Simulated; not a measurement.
**ZrIr: the relaxed cell by functional**

The starting cell is an entry of the Crystallography Open Database (1980):

```xyz
2
Lattice="3.3180 0.0000 0.0000 0.0000 3.3180 0.0000 0.0000 0.0000 3.3180" Properties=species:S:1:pos:R:3 pbc="T T T"
Zr    1.6590    1.6590    1.6590
Ir    0.0000    0.0000    0.0000
```

Atoms and cell were relaxed at zero pressure with plane-wave PAW DFT (one set of PAW datasets, made under PBE, for all functionals; 420 eV; 10×10×10 Γ-centred mesh, fermi-dirac occupations of width 0.100 eV; no spin polarisation, no spin-orbit coupling, no dispersion correction), keeping the symmetry (Pm-3m, No. 221).

Q: How do the functionals compare with each other and with the entry?

A: The relaxed conventional cells:

```
functional  a (Å)  volume (Å³/atom)  formation energy (eV/atom)
       LDA  3.247             17.11                      -0.778
    PBEsol  3.269             17.46                      -0.763
       PBE  3.306             18.07                      -0.786
 the entry  3.318             18.26                           –
```

LDA gives the smallest volume and PBE the largest, 5.6 % more, the usual order, since LDA overbinds and PBE's gradient terms loosen the lattice. Against the entry's volume: LDA -6.3 %, PBEsol -4.4 %, PBE -1.1 %. No verdict is drawn from this: the entry lies outside the span from LDA to PBE, so the entry may be off as well as the functionals. The formation energies span 0.02 eV an atom, lowest under PBE.

Caveats: each relaxation keeps the start's symmetry, so a distorted cell may lie lower; computed cells are at 0 K with fixed nuclei, while the entry holds thermal expansion, often some tenths of a per cent in volume and more in soft crystals; no spin-orbit coupling, which moves formation energies of heavy elements; the relaxed cell lies far from the entry, by an error of the functional or of the entry; formation energies are at zero smearing against the elements' usual phases under the same functional, gases as free molecules, uncorrected.

Time and hardware: 4 timed runs behind this (inputs of 2 atoms) needed 5 to 6.4 s of wall time each, on 2 threads of Arm Neoverse V2. Launch command: `dft run input.yaml --threads 2 --pin off --max-ram 5632MiB --backend cpu --events-out ev --progress --plain --runs-dir out`. The hosts were shared with other jobs. The program was a development build.
